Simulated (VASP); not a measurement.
CsBe2BO3F2, 9 atoms in the cell. The typed cell holds 9 atoms: a = 7.555 Å, b = 7.555 Å, c = 7.555 Å, α = 34.31°, β = 34.31°, γ = 34.31°.  The cell isn't the ideal one: atoms moved at random, drawn with an rms of 0.05 Å.

```yaml
Program: VASP 6.6.1
Task: single point
Functional: PBE
Potentials_or_basis: VASP PAW PBE potentials, release 64 (Cs_sv, F, O, B, Be)
Cutoff: 520 eV
k_mesh: 7 × 7 × 7
Occupations: fermi-dirac, width 0.05 eV
Spin: no spin polarisation
Further_INCAR_settings: ALGO = Normal; EDIFF = 1e-07; NBANDS = 34
```

Potentials or basis: VASP PAW PBE potentials, release 64 (Cs_sv, F, O, B, Be).

Command:

```sh
$ cat potpaw_PBE.64/Cs_sv/POTCAR potpaw_PBE.64/F/POTCAR potpaw_PBE.64/O/POTCAR potpaw_PBE.64/B/POTCAR potpaw_PBE.64/Be/POTCAR > POTCAR
$ mpirun -np 1 vasp_std > vasp.out
```

Hardware: 1 thread of AMD EPYC 9R45 (Zen 5), with other jobs on the host.

Q: How long does it take, and how much memory?

A: Run time: 21 min on 1 thread of AMD EPYC 9R45 (Zen 5) (shared host), peak memory 0.89 GiB. Counts: scf iterations 17, k points 172.
